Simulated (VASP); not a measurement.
Wanted: the native input for a VASP 6.6.1 run.

```
Task                   : single point
Functional             : PBE
Potentials or basis    : VASP PAW PBE potentials, release 64 (Zr_sv, Ge_d, Te)
Cutoff                 : 520 eV
k mesh                 : 4 × 4 × 2
Occupations            : gaussian, width 0.1 eV
Spin                   : no spin polarisation
Dipole correction      : no
Further INCAR settings : ALGO = Normal; EDIFF = 1e-07; NBANDS = 41
```

The structure of ZrGeTe lies in POSCAR:

```
ZrGeTe
1.0
    3.7613660000      0.0000000000      0.0000000000
    0.0000000000      3.7613660000      0.0000000000
    0.0000000000      0.0000000000     10.1263380000
Zr Ge Te
2 2 2
Direct
    0.5000000000      0.0000000000      0.2133150000
    0.0000000000      0.5000000000      0.7866850000
    0.0000000000      0.0000000000      0.0000000000
    0.5000000000      0.5000000000      0.0000000000
    0.5000000000      0.0000000000      0.6565940000
    0.0000000000      0.5000000000      0.3434060000
```

The cell is a database's computed one.

One way to write it, as run:

INCAR

```
SYSTEM = ZrGeTe
ALGO = Normal
EDIFF = 1E-7
ENCUT = 520
GGA = PE
ISIF = 2
ISMEAR = 0
LASPH = .TRUE.
LCHARG = .FALSE.
LREAL = .FALSE.
LWAVE = .FALSE.
NBANDS = 41
NELM = 100
PREC = Accurate
SIGMA = 0.1
```

KPOINTS

```
k-points
0
G
  4 4 2
  0 0 0
```

Potentials or basis: VASP PAW PBE potentials, release 64 (Zr_sv, Ge_d, Te).

Command:

```console
$ cat potpaw_PBE.64/Zr_sv/POTCAR potpaw_PBE.64/Ge_d/POTCAR potpaw_PBE.64/Te/POTCAR > POTCAR
$ mpirun -np 1 vasp_std > vasp.out
```

It gave:

| Quantity | Value |
| --- | --- |
| Pressure | 1.0 GPa |
| Largest force | 0.046 eV/Å |
| Band gap on the k mesh | 0.04 eV, direct |

Caveat: spin-orbit coupling is left out, which moves the levels of the heavy elements; this functional lacks dispersion, which binds the layers, so the pressure and a relaxed spacing across them are unreliable.

Run time: 32 s on 1 thread of Intel(R) Xeon(R) 6975P-C (Granite Rapids), on a shared host, peak memory 0.27 GiB.
